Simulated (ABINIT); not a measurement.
Crystal: IrPt.

```
CELL_PARAMETERS angstrom
1.39242 0.80392 4.49970
-1.39242 0.80392 4.49970
0.00000 -1.60783 4.49970
ATOMIC_POSITIONS crystal
Pt 0.50000 0.50000 0.50000
Ir 0.00000 0.00000 0.00000
```

The cell comes from a database or a generator and needn't be the stable form of this composition.

| Item | Value |
| --- | --- |
| Program | ABINIT 10.8.3 (patched build) |
| Task | relaxation of cell and atoms |
| Functional | r2SCAN |
| Potentials or basis | JTH PAW PBE v2.0 |
| Cutoff | 517 eV |
| k mesh | 7 × 7 × 7 |
| Occupations | fermi-dirac, width 0.05 eV |
| Spin | no spin polarisation |

At the start: pressure -6.1 GPa; volume 15.11 Å³/atom.

Question: Where does the relaxation end?

Answer: Over 5 steps the energy falls by 6.0 meV/atom and the volume is 14.81 Å³/atom (-2.0 %); space group R-3m (No. 166, to 0.05 Å).

The path:
```tsv
step	energy change (eV)	largest force (eV/Å)	pressure (GPa)	volume (Å³)
1	0.0000	0.0000	-6.13	30.22
2	-0.0118	0.0000	-0.33	29.66
3	-0.0120	0.0000	0.04	29.62
4	-0.0120	0.0000	0.08	29.62
5	-0.0120	0.0000	0.00	29.63
```

Final structure:
```
CELL_PARAMETERS angstrom
1.38526 0.79978 4.45724
-1.38526 0.79978 4.45724
0.00000 -1.59956 4.45724
ATOMIC_POSITIONS crystal
Pt 0.50000 0.50000 0.50000
Ir 0.00000 0.00000 0.00000
```

Caveat: the k mesh is coarse (spacing up to 0.38 Å⁻¹), so the values aren't converged; the PAW data sets were made with another functional, which shifts forces and pressure a little.

Cost: the r2SCAN cell relaxation behind this (2 atoms in its input) took 17 min of wall time on one thread of Arm Neoverse V2. Command: `abinit run.abi > log 2>&1`. The host was shared with other jobs, which can slow a run.
